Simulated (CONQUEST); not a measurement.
## Te2W under changes of volume

One of the cells (25.750 Å³/atom); the others are scaled copies at fixed shape and fractional positions:

```xyz
12
Lattice="3.4960 0.0000 0.0000 0.0000 6.2820 0.0000 0.0000 0.0000 14.0700" Properties=species:S:1:pos:R:3 pbc="T T T"
W     0.0000    5.6569    7.0350
W     1.7480    0.6251    0.0000
W     1.7480    3.4011    7.2446
W     0.0000    2.8809    0.2096
Te    1.7480    5.0269    5.0652
Te    0.0000    1.2551   12.1002
Te    0.0000    5.3504    1.5575
Te    1.7480    0.9316    8.5925
Te    1.7480    2.2358    2.1823
Te    0.0000    4.0462    9.2173
Te    0.0000    1.8475    5.6772
Te    1.7480    4.4345   12.7122
```

| Property | Result |
| --- | --- |
| Program | CONQUEST 1.3 |
| Functional | PBE |
| Potentials or basis | PseudoDojo NC PBE, DZ, grid of 36 × 60 × 144 points |
| k mesh | 8 × 5 × 2 |
| Occupations | fermi-dirac, width 0.05 eV |
| Spin | no spin polarisation |

| volume (Å³/atom) | energy over the lowest point (meV/atom) | pressure (GPa) | largest force (eV/Å) |
| --- | --- | --- | --- |
| 24.205 | 111.75 | 14.6 | 2.442 |
| 24.720 | 70.49 | 11.2 | 1.952 |
| 25.235 | ? | ? | ? |
| 25.750 | 18.46 | 5.2 | 1.090 |
| 26.265 | 5.55 | 2.8 | 0.718 |
| 26.780 | 0.00 | 0.6 | 0.367 |
| 27.295 | 1.32 | -1.4 | 0.320 |

Problem. What does the run at 25.235 Å³/atom give?

Solution. Energy over the lowest point 39.71 meV/atom; pressure 8.0 GPa; largest force 1.513 eV/Å.

Worked out: A Birch-Murnaghan fit of order 3 (a polynomial in V^(-2/3)) to the other rows has its minimum at 26.94 Å³/atom with B0 = V·E''(V) = 105 GPa and B' = 4.9 at fixed shape and positions, which overstates the stiffness. It gives 39.79 meV/atom at 25.235 Å³/atom, against the run's 39.71, and -dE/dV = 8.0 GPa, against 8.0.

Energies are extrapolated to zero smearing.

Caveats: the atomic basis is small; the basis of atomic orbitals isn't converged, which shifts pressures, moduli and gaps; this functional lacks dispersion, which binds the layers, so the pressure and a relaxed spacing across them are unreliable (some runs); forces of over 1 eV/Å show positions far from the minimum, so gaps and moduli don't describe the material at rest (some runs).

Cost: 7 timed runs behind this (PBE equation of state) took 2.7 to 3 min of wall time each (median 2.9 min), on one thread of Intel Xeon Platinum 8488C (Sapphire Rapids). Launch command: `Conquest`. The hosts were shared with other jobs, which can slow a run.
